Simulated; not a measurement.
# Could ZrN exist in this structure?

Plane-wave DFT with scalar-relativistic PAW potentials. The crystal relaxes under PBE to P6_3/mmc with a = 3.193 Å, c = 5.495 Å, 12.13 Å³/atom. No spin polarisation. This form isn't the usual stable structure of the compound.

```yaml
crystal:
  lattice:
    - [3.19291, 0.00000, 0.00000]
    - [-1.59646, 2.76514, 0.00000]
    - [0.00000, 0.00000, 5.49458]
  atoms:
    - { symbol: Zr, position: [0.66667, 0.33333, 0.74999] }
    - { symbol: Zr, position: [0.33333, 0.66667, 0.25001] }
    - { symbol: N, position: [0.00000, 0.00000, 0.00000] }
    - { symbol: N, position: [0.00000, 0.00000, 0.50000] }
```

Question: Test it against the elements, against displacements at the zone centre and against strain.

Answer:
- Energy over the elements: -1.684 eV/atom (PBE, standard states in the same functional, gases uncorrected)
- Optical modes at Γ: all 9 real, 185 to 643 cm⁻¹ (PBEsol, no gap at this level, so no LO-TO term)
- Least eigenvalue of the elastic tensor: 128 GPa (PBEsol, smearing 0.15 eV on a cell relaxed with it; where the run has no gap this value hangs on mesh and smearing)

It passes all three tests. So it is a local minimum against everything tried and bound against the elements. Modes at other wave vectors, other structures and decomposition into other compounds weren't tested here. The modes and the tensor belong to cells relaxed at their own level (11.79 Å³/atom for the tensor), not to the cell shown.

Run times: 7 timed runs behind this needed 1.2 s to 2.7 min of wall time each (median 11 s), on 1 to 4 threads of AMD EPYC 9R45 (Zen 5) or Arm Neoverse V1 (where recorded). For example: PBE cell relaxation (4 atoms), 70 s on one thread; PBEsol elastic-constant run (4 atoms), 2.3 min on one thread; PBEsol phonon run, 2.7 min on one thread. This isn't a like-for-like benchmark. Some hosts were shared, so the times are rough. The program was a development build.
